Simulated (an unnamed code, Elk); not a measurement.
TlSe: computed DOS

```yaml
crystal:
  lattice:
    - [3.75265, 0.00000, 0.00000]
    - [0.00000, 3.75265, 0.00000]
    - [0.00000, 0.00000, 3.75265]
  atoms:
    - { symbol: Tl, position: [0.50000, 0.50000, 0.50000] }
    - { symbol: Se, position: [0.00000, 0.00000, 0.00000] }
```

Structure from Materials Project entry mp-10647 (possibly hypothetical), not relaxed further.

Spin–orbit coupling is left out, though it moves levels of the heavy atoms by tenths of an eV or more.

These are results of Elk 11.2.3 with local patches, DFT, PBE, all-electron APW+lo, Dirac cores, scalar-relativistic bands, not measurements.

Sampling and basis: a Γ-centred 9×9×9 k mesh, Fermi–Dirac smearing of 0.0544 eV, R·Kmax = 8 on the mean sphere radius, lmax = 10, no spin polarisation; the unnamed code's LAPW agrees with Elk's plain run of this crystal in finding no gap (where the two part, Elk's levels and gaps are left out).

Task: Which of the resolved shells contributes most within 0.3 eV of the Fermi level?

Result: Se p, with 59 % of all states there; Tl s follows with 9 %.

Task: Tabulate the density of states.

Result: States per eV and cell, averaged over 0.4 eV, from -6.7 to 5.9 eV, with energies (bin centres) from the Fermi level; empty bins are left out. The partial columns, the largest 4 alone, are parts inside the muffin-tin spheres by angular momentum, or the part between the spheres (interstitial), summed over atoms of an element.
```
E (eV)  total  interstitial  Se p  Tl p  Tl s
  -6.6   0.19          0.07  0.03  0.00  0.08
  -6.2   0.65          0.23  0.08  0.00  0.30
  -5.8   1.36          0.46  0.16  0.01  0.65
  -5.4   1.41          0.47  0.15  0.02  0.69
  -5.0   0.74          0.24  0.08  0.01  0.37
  -4.7   0.42          0.14  0.04  0.01  0.21
  -4.3   0.21          0.07  0.02  0.01  0.11
  -3.9   0.14          0.04  0.02  0.01  0.07
  -3.5   0.27          0.11  0.09  0.02  0.04
  -3.1   0.64          0.29  0.25  0.07  0.03
  -2.7   1.19          0.52  0.49  0.11  0.03
  -2.3   1.60          0.67  0.67  0.14  0.07
  -2.0   1.43          0.56  0.60  0.11  0.12
  -1.6   1.50          0.56  0.68  0.09  0.13
  -1.2   1.65          0.59  0.82  0.08  0.11
  -0.8   1.91          0.63  1.01  0.08  0.13
  -0.4   2.00          0.62  1.14  0.06  0.13
   0.0   1.57          0.45  0.94  0.03  0.11
   0.4   1.20          0.31  0.65  0.03  0.19
   0.7   0.67          0.16  0.35  0.01  0.13
   1.1   0.02          0.01  0.00  0.00  0.00
   1.5   0.08          0.04  0.00  0.03  0.00
   1.9   0.19          0.10  0.01  0.07  0.00
   2.3   0.28          0.14  0.02  0.10  0.00
   2.7   0.45          0.22  0.04  0.15  0.01
   3.1   0.70          0.33  0.08  0.23  0.01
   3.4   1.18          0.54  0.15  0.38  0.01
   3.8   1.62          0.72  0.23  0.52  0.02
   4.2   1.40          0.60  0.22  0.45  0.02
   4.6   1.18          0.51  0.18  0.39  0.02
   5.0   1.05          0.44  0.16  0.36  0.01
   5.4   1.15          0.47  0.18  0.41  0.01
   5.8   1.22          0.49  0.19  0.45  0.01
```

Wall times with 2 atoms in the input: unnamed code, 21 s, on one thread (processor not recorded). Time covers all that its run computed. The unnamed code was a development build.
